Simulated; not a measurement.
Crystal: HfS.

```
CELL_PARAMETERS angstrom
3.38520 0.00000 0.00000
-1.69260 2.93167 0.00000
0.00000 0.00000 3.42924
ATOMIC_POSITIONS crystal
Hf 0.00000 0.00000 0.00000
S 0.66667 0.33333 0.50000
```

The cell comes from a database or a generator and needn't be the stable form of this composition.

Program: an electronic-structure code. Alike in all runs: task band structure; potentials or basis all-electron LAPW, scalar-relativistic; no spin polarisation; cell as given; k mesh 9 × 9 × 8; smearing fermi-dirac 0.05 eV; basis error allowed 0.001 eV/atom.

Q: Order these runs on this cell by their pressure, lowest first.
A. level PBEsol; cutoff (eV) 241
B. level LDA; cutoff (eV) 242
C. level PBE; cutoff (eV) 241

A: B (-7.1 GPa), A (-3.4 GPa), C (2.3 GPa).

Timing: 3 timed runs behind this (inputs of 2 atoms) took 36 to 45 s of wall time each, on one thread of Intel Xeon at 2.7 GHz. The hosts were shared, so the times are rough. The program was a development build.
